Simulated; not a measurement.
BeSe:

```
CELL_PARAMETERS angstrom
0.00000 2.53500 2.53500
2.53500 0.00000 2.53500
2.53500 2.53500 0.00000
ATOMIC_POSITIONS crystal
Se 0.75000 0.75000 0.75000
Be 0.00000 0.00000 0.00000
```

Base run:

- Program: an electronic-structure code
- Functional: PBEsol
- Potentials or basis: all-electron PAW datasets made for the crystal
- Cutoff: 220 eV (chosen from the basis error)
- k mesh: 9 × 9 × 9
- Occupations: fermi-dirac, width 0.05 eV
- Spin: no spin polarisation

Its results: band gap on the k mesh 2.47 eV, indirect (least direct gap 4.54 eV); pressure 2.9 GPa.

Q: The run is repeated on the same cell with these changes: potentials or basis from all-electron PAW datasets made for the crystal to all-electron LAPW, non-relativistic; cutoff from 220 eV (chosen from the basis error) to 258 eV (chosen from the basis error). What comes out?

A: Band gap on the k mesh 2.53 eV, indirect (least direct gap 4.93 eV); pressure 3.4 GPa.

Caveats: the mesh misses the band edges, which the band path finds closer together; relativity is left out, which matters for the heavier elements (some runs).

The runs don't all hold the same shells in valence.

Of two timed runs behind this (PBEsol band structure; inputs of 2 atoms), the shorter needed 13 s of wall time and the longer 17 s, on one thread of Arm Neoverse N1. The hosts were shared with other jobs. The program was a development build.
